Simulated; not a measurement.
Ni: checking an input

Ni is taken as a measured crystal structure (space group Fm-3m), 1 atom in the cell. Source: COD entry 9011603; the sample's temperature and pressure aren't taken into account, and it need not be the stable phase.

Computed with DFT, PBE, PAW, plane waves, scalar-relativistic.

```yaml
crystal:
  lattice:
    - [0.0, 1.7495, 1.7495]
    - [1.7495, 0.0, 1.7495]
    - [1.7495, 1.7495, 0.0]
  atoms:
    - { symbol: Ni, position: [0.0, 0.0, 0.0], spin: 2.0 }
magnetization:
  spin_polarized: true
hamiltonian:
  xc: pbe
  pseudopotentials: { kind: paw }
basis:
  ecutwfc: 420
kpoints:
  mp_grid: { grid: [14, 14, 14] }
scf:
  occupations: { method: gaussian, width: 0.05 }
  lower_state_search: "off"
  algorithm: density_mixing
  max_iter: 100
  mixing: { algorithm: broyden, ndim: 8, beta: 1.5 }
output:
  forces: true
  stress: true
```

A small moment in a metal is sensitive to the mesh and the smearing. With one magnetic atom in the cell its copies can only be parallel; orders in a larger cell may lie lower. Only one magnetic start was run, with no search, so the state need not be the lowest.

The run was started with:
```sh
dft run input.yaml --threads 2 --pin off --max-ram 5120MiB --backend cpu --events-out ev --progress --plain --runs-dir out
```

Machine: 2 threads of Intel(R) Xeon(R) Platinum 8375C CPU @ 2.90GHz (Ice Lake) (shared host).

Question: Does the program run this input?

Answer: No, it refuses it: invalid value for `scf.mixing.beta`: must be finite and in (0, 1]; got 1.5

Question: What has to change?

Answer: The setting at fault is “Broyden, β 1.5, history 8”: with the default settings (MSR1 mixing, preconditioner none) the same cell converges in 11 iterations, spin-polarised, site moments Ni1 0.63 μB, total 0.59 μB per cell, no gap on the k-mesh. Changes that cure it: β lowered to 0.375 (19 iterations).
